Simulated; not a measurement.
**CdAg: equation of state**

One table from this session's results is given with a row withheld; the runs are named, their logs left out.

Program: an electronic-structure code. Level of theory: DFT PBE, scalar-relativistic. These are calculated values, not measurements.

## The system as given

It takes space group Pm-3m (No. 221, cubic). Conventional cell: a = 3.330 Å, b = 3.330 Å, c = 3.330 Å, α = 90.00°, β = 90.00°, γ = 90.00°. Cd (site symmetry m-3m) is surrounded by 8 Ag at 2.88 Å. Ag (site symmetry m-3m) has 8 Cd at 2.88 Å as nearest neighbours.

Structure file:

```
CELL_PARAMETERS angstrom
3.33000 0.00000 0.00000
0.00000 3.33000 0.00000
0.00000 0.00000 3.33000
ATOMIC_POSITIONS crystal
Cd 0.50000 0.50000 0.50000
Ag 0.00000 0.00000 0.00000
```

Structure: COD 9008796, as refined from experiment and not relaxed.

Atoms are numbered in the order of the input: Cd1, Ag2.

The first run:

File input.yaml:

```yaml
crystal:
  lattice:
    - [3.2626000122, 0.0, 0.0]
    - [0.0, 3.2626000122, 0.0]
    - [0.0, 0.0, 3.2626000122]
  atoms:
    - { symbol: Cd, position: [0.5, 0.5, 0.5] }
    - { symbol: Ag, position: [0.0, 0.0, 0.0] }
kpoints:
  mp_grid: { grid: [10, 10, 10] }
scf:
  occupations: { method: fermi_dirac, width: 0.03 }
hamiltonian:
  xc: pbe
  pseudopotentials: { kind: all_electron, lapw: { basis_error: 0.00025 } }
output:
  forces: true
  stress: true
  eigenvalues: true
```

Steps of the session up to this table: Volume × 0.9405, LAPW; Volume × 0.9405, PAW; Volume × 0.9405, crystal datasets; Volume × 0.97, LAPW; Volume × 0.97, PAW; Volume × 1.03, LAPW; Volume × 1.03, PAW; Volume × 1.06, LAPW; Volume × 1.06, PAW; Volume × 1.06, crystal datasets.

One of the session's tables, all rows but one given; the rest of the session is left out.

It belongs to the step «The equation of state». 

| method | volume (Å³/atom) | pressure (GPa) |
| --- | --- | --- |
| LAPW | 17.364 | 11.38 |
| LAPW | 17.909 | 7.51 |
| LAPW | 18.463 | 4.24 |
| LAPW | 19.017 | ? |
| LAPW | 19.571 | -0.69 |
| PAW | 17.364 | 11.41 |
| PAW | 17.909 | 7.53 |
| PAW | 18.463 | 4.26 |
| PAW | 19.017 | 1.55 |
| PAW | 19.571 | -0.68 |
| crystal datasets | 17.364 | 11.39 |
| crystal datasets | 18.463 | 4.24 |
| crystal datasets | 19.571 | -0.69 |

Estimate the missing values for LAPW, 19.017.

**Answer.** pressure (GPa): 1.54. In the column «pressure (GPa)» it lies between PAW, 19.571 (-0.68) and PAW, 19.017 (1.55).

To keep in mind: Warnings in the runs' records: gradients without spin orbit, crystal datasets made.

Run times: 13 timed runs behind this (inputs of 2 atoms) took 4.8 to 31 s of wall time each (median 17 s), on one thread (processor not recorded). The program was a development build.
